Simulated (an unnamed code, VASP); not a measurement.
## Two plane-wave programs on MgSi

```
CELL_PARAMETERS angstrom
2.96656 0.00000 0.00000
0.00000 2.96656 0.00000
0.00000 0.00000 4.10343
ATOMIC_POSITIONS crystal
Si 0.50000 0.50000 0.50000
Mg 0.00000 0.00000 0.00000
```

Change from the starting cell: strain = 0.02.

Alike in both runs: task single point; functional PBE; k mesh 9 × 9 × 7; occupations fermi-dirac, width 0.05 eV; no spin polarisation.

|  | VASP | unnamed code |
| --- | --- | --- |
| version | VASP 6.6.1 | unnamed code |
| potentials or method | VASP PAW PBE potentials, release 64 (Si, Mg) | unnamed-code PAW |
| plane-wave cutoff (eV) | 520 | 420 |
| valence electrons in the cell | 6 | 14 |

|  | VASP | unnamed code | unnamed code less VASP |
| --- | --- | --- | --- |
| gap on the k mesh at the Fermi level (eV) | none | none | - |
| pressure (GPa) | -2.3 | -2.1 | +0.15 |
| largest component of the traceless stress (GPa) | 3.04 | 3.01 | -0.033 |

A gap of «none» marks a metal or a gap that the smearing closes. The two sets of potentials don't hold the same shells in valence.

Cost of the runs:

- unnamed code: 0.88 s of wall time on 2 threads of an Arm Neoverse V2, started by `dft run input.yaml --threads 2 --pin off --max-ram 5632MiB --backend cpu --events-out ev --progress --plain --runs-dir out`.

Each run was timed once on a host shared with other jobs, which can slow it. A time includes anything else that the run computed. The unnamed code was a development build. These times show the scale of the cost.
